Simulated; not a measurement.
# ThCN (P-3m1): exact exchange against the cheap answer

The task here is to estimate one member of a computed series from the others.

Method: DFT at several levels, plane waves, PAW.

7 further runs of the same task are left out: 1 that didn't finish, 6 set aside as unsound or not needed.

## The system as given

Symmetry: C2/m, No. 12, monoclinic system. Conventional cell: a = 6.939 Å, b = 4.005 Å, c = 7.414 Å, α = 90.00°, β = 90.09°, γ = 90.00°. C (site symmetry m) has 1 C at 1.26 Å as nearest neighbours. N (site symmetry m) is surrounded by 4 Th at 2.36 to 2.38 Å. Around Th (site symmetry m) lie 4 N at 2.36 to 2.38 Å.

Cell or atoms stand a little off a more symmetric structure (P-3m1 at a tolerance of 0.3 Å), so results at this geometry aren't those of that ideal crystal.

Structure file:

```cif
data_structure
_symmetry_space_group_name_H-M 'C2/m'
_symmetry_Int_Tables_number 12
_cell_length_a 6.9391
_cell_length_b 4.0055
_cell_length_c 7.4139
_cell_angle_alpha 90.000
_cell_angle_beta 90.085
_cell_angle_gamma 90.000
_cell_volume 206.07
loop_
_atom_site_label
_atom_site_type_symbol
_atom_site_symmetry_multiplicity
_atom_site_Wyckoff_symbol
_atom_site_fract_x
_atom_site_fract_y
_atom_site_fract_z
_atom_site_occupancy
C1 C 4 i 0.50065 0.00000 0.41496 1
N1 N 4 i 0.66645 0.50000 0.87926 1
Th1 Th 4 i 0.83307 0.00000 0.80295 1
```

An earlier run at PBE left this cell at 17.172 Å³/atom and 0.00 GPa (6×6×4 mesh), mesh gap 2.00 eV.

All runs below keep this geometry.

Levels to run, all on a 4×4×2 mesh: PBE; PBE0 form (fraction 1/ε∞); Hartree–Fock; HSE06 form (fraction 0.1). Hardware: 8 threads of Arm Neoverse V1, shared host.

The first run:

input.yaml

```yaml
crystal:
  lattice:
    - [3.4675855221, -2.0027494279, 0.1167598447]
    - [3.4675855221, 2.0027494279, 0.1167598447]
    - [-0.2605179816, 0.0, 7.4092999303]
  atoms:
    - { symbol: C, position: [0.500647375, 0.500647375, 0.4149561847] }
    - { symbol: C, position: [0.499352625, 0.499352625, 0.5850438153] }
    - { symbol: "N", position: [0.1664483617, 0.1664483617, 0.879256308] }
    - { symbol: "N", position: [0.8335516383, 0.8335516383, 0.120743692] }
    - { symbol: Th, position: [0.8330657327, 0.8330657327, 0.8029460885] }
    - { symbol: Th, position: [0.1669342673, 0.1669342673, 0.1970539115] }
basis:
  ecutwfc: 420
  ecutrho_ratio: 4
kpoints:
  mp_grid: { grid: [4, 4, 2] }
hamiltonian:
  xc: pbe
scf:
  occupations: { method: gaussian, width: 0.05 }
output:
  forces: true
  stress: true
  eigenvalues: true
  populations: true
  hubbard: { sites: [{ species: Th, l: f }] }
  write_density: true
  write_potential: true
  elf: true
  volumetric_format: npy
```

Command:

```bash
> dft run input.yaml --threads 8 --pin off --max-ram 12288MiB --backend cpu --events-out ev --progress --plain --runs-dir out
```

Steps of the session up to this table: PBE; PBE0 form (fraction 1/ε∞); Hartree–Fock; HSE06 form (fraction 0.1).

One of the session's tables, all rows but one given; the rest of the session is left out.

```
                    level  gap on the mesh (eV)  pressure (GPa)
                      PBE                     ?               ?
PBE0 form (fraction 1/ε∞)                  3.41            -1.3
             Hartree–Fock                 10.14             5.8
HSE06 form (fraction 0.1)                  2.84            -1.0
```

Q: Estimate the row for PBE from the others.

**Answer.** gap on the mesh (eV): 2.41; pressure (GPa): 0.1. In the column «gap on the mesh (eV)» it is the lowest.

Against 2.41 eV at PBE, the runs with exact exchange give 2.84 (HSE06 form (fraction 0.1)) to 10.14 eV (Hartree–Fock). Gaps are over this coarse mesh alone, and total energies of different levels can't be compared. The program warned that the SCF threshold is loose for the stress of this hybrid run.

To keep in mind: Warnings in the runs' records: stress scf threshold loose, stress exchange threshold loose.

Cost: 5 timed runs behind this (inputs of 6 atoms) took 0.84 to 56 s of wall time each (median 12 s), on 8 threads of Arm Neoverse V1. Among them: PBE single point, 0.84 s; PBE fixed-volume relaxation, 6.6 s; Hartree-Fock single point, 19 s. This isn't a like-for-like benchmark. The machines were shared, and the program was a development build.
